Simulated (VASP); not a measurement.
Runs of VASP 6.6.1 on LaCoO3. It takes space group R-3c (No. 167, trigonal). The conventional cell has a = 5.421 Å, b = 5.421 Å, c = 12.985 Å, α = 90.00°, β = 90.00°, γ = 120.00°. La (site symmetry 32) is surrounded by 9 O at 2.43 to 2.69 Å. Around Co (site symmetry -3) lie 6 O at 1.92 Å. O (site symmetry 2) is surrounded by 2 Co at 1.92 Å. 

```csv
task,cell,cutoff (eV),k mesh for the DOS,occupations for the DOS,gap on the mesh (eV),pressure (GPa),moment (μB)
relaxation of cell and atoms,relaxed,600,-,-,none,-0.1,2.87
single point,"R-3c, 11.02 Å³/atom",600,-,-,none,5.4,(a)
band structure,"R-3c, 11.41 Å³/atom",520,-,-,-,0.2,2.87
density of states,"R-3c, 11.41 Å³/atom",520,9 × 9 × 9,tetrahedron,-,-,2.87
```

Alike in all rows: level PBE; potentials or basis VASP PAW PBE potentials, release 64 (La, Co, O); spin collinear, ferromagnetic start; k mesh 6 × 6 × 6; smearing gaussian 0.03 eV.

Problem. Estimate the missing entries.

Solution. (a) 2.16.

Caveats: the moment fell far below its start of 4 μB, so a state of higher moment may lie lower in energy; semilocal functionals often make such compounds metallic where correlation or magnetic order opens a gap, which also shifts bond lengths; spin-orbit coupling is left out, which moves the levels of the heavy elements (some runs); tetrahedron occupations give inexact forces and stress in metals (some runs).

A k mesh can miss the band edges, and the runs leave out spin-orbit coupling on La.

A gap of «none» marks a metal or a gap under the smearing width.

Run times: 4 timed runs behind this (inputs of 10 atoms) took 3.2 to 20 min of wall time each, on 4 MPI ranks of AMD EPYC 9R45 (Zen 5). For example: PBE single point, 3.2 min; PBE band structure, 4.2 min; PBE cell relaxation, 20 min. Launch command: `mpirun -np 4 vasp_std > vasp.out`. Each time covers all that its run computed. The hosts were shared with other jobs, which can slow a run.
